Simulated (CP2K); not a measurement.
## Cu3N under changes of volume

One of the cells (13.794 Å³/atom); the others are scaled copies at fixed shape and fractional positions:

```
Cu N
1.0
     3.80700    0.00000    0.00000
     0.00000    3.80700    0.00000
     0.00000    0.00000    3.80700
Cu N
3 1
Direct
  0.00000 0.00000 0.50000
  0.00000 0.50000 0.00000
  0.50000 0.00000 0.00000
  0.00000 0.00000 0.00000
```

- Program: CP2K 2026.2
- Functional: PBEsol
- Potentials or basis: POTENTIAL_UZH Cu GTH-PBE-q11, N GTH-PBE-q5; TZVP-MOLOPT-PBE-GTH basis
- Density cutoff: 6123 eV
- k mesh: 7 × 7 × 7
- Occupations: fermi-dirac, width 0.01 eV
- Spin: no spin polarisation

```tsv
volume (Å³/atom)	energy over the lowest point (meV/atom)	pressure (GPa)	gap on the mesh (eV)
12.966	12.69	7.1	0.87
13.242	?	?	?
13.518	0.00	0.7	0.93
13.794	1.19	-2.0	0.96
14.070	6.69	-4.3	0.99
14.346	16.01	-6.4	1.01
14.622	28.74	-8.3	1.04
```

**Question.** What does the run at 13.242 Å³/atom give?

**Answer.** Energy over the lowest point 3.47 meV/atom; pressure 3.7 GPa; gap on the mesh 0.90 eV.

Worked out: A Birch-Murnaghan fit of order 3 (a polynomial in V^(-2/3)) to the other rows has its minimum at 13.58 Å³/atom with B0 = V·E''(V) = 134 GPa and B' = 4.7. It gives 3.63 meV/atom at 13.242 Å³/atom, against the run's 3.47, and -dE/dV = 3.6 GPa, against 3.7. A straight line through the other rows of the gap, of slope 1.41 eV per unit of ln V, gives 0.90 eV, against the run's 0.90.

Energies are extrapolated to zero smearing.

Caveats: the potentials were made for another functional, which shifts forces and pressure; an odd mesh through Γ misses points on the zone boundary, where band edges often lie; the basis of atomic orbitals isn't converged, which shifts pressures, moduli and gaps.

Run times: 7 timed runs behind this (PBEsol single point; inputs of 4 atoms) took 84 s to 2.5 min of wall time each (median 1.8 min), on 2 threads of Intel Xeon Platinum 8488C (Sapphire Rapids). Launch command: `OMP_NUM_THREADS=2 cp2k.psmp -i cu3n_eos.inp -o cu3n_eos.out`. The hosts were shared, so the times are rough.
